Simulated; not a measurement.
Crystal: Ta2O5.

```
Ta O
1.0
     3.84141    0.00000    0.00000
     0.00000    3.86272    0.00000
    -1.81894    0.00000    6.52896
Ta O
2 5
Direct
  0.35047 0.00000 0.20869
  0.64953 0.00000 0.79131
  0.50000 0.00000 0.50000
  0.81024 0.00000 0.12938
  0.18976 0.00000 0.87062
  0.33788 0.50000 0.20167
  0.66212 0.50000 0.79833
```

The cell comes from a database or a generator and needn't be the stable form of this composition.

Base run:

```yaml
Program: an electronic-structure code
Functional: PBE
Potentials_or_basis: built-in PAW
Cutoff: "420 eV (not typed: the program's choice for these potentials)"
k_mesh: 5 × 5 × 3
Occupations: fermi-dirac, width 0.05 eV
Spin: no spin polarisation
```

Its results: band gap on the k mesh 2.39 eV, indirect (least direct gap 2.91 eV); pressure 4.2 GPa; largest force 0.061 eV/Å.

**Question.** The run is repeated on the same cell with these changes: hubbard terms from none to Ta d U = 2 eV; hubbard projectors from none to ortho-atomic (the default). What comes out?

**Answer.** Band gap on the k mesh 2.62 eV, indirect (least direct gap 3.15 eV); pressure 5.1 GPa; largest force 0.018 eV/Å.

The U term pushes filled and empty states of the shell apart.

Caveats: odd divisions of the mesh miss points on the zone boundary, where band edges often lie, so the gap on the mesh can be too wide; spin-orbit coupling is left out, which moves the levels of the heavy elements; the density of states is complete only up to the lowest level of the last band computed.

A k mesh can miss the band edges.

Of two timed runs behind this (inputs of 7 atoms), the shorter took 4.8 s of wall time and the longer 5.9 s, on 4 threads of Arm Neoverse V1. Launch command: `dft run input.yaml --threads 4 --pin off --max-ram 11264MiB --backend cpu --events-out ev --progress --plain --runs-dir out`. The hosts were shared with other jobs. The program was a development build.
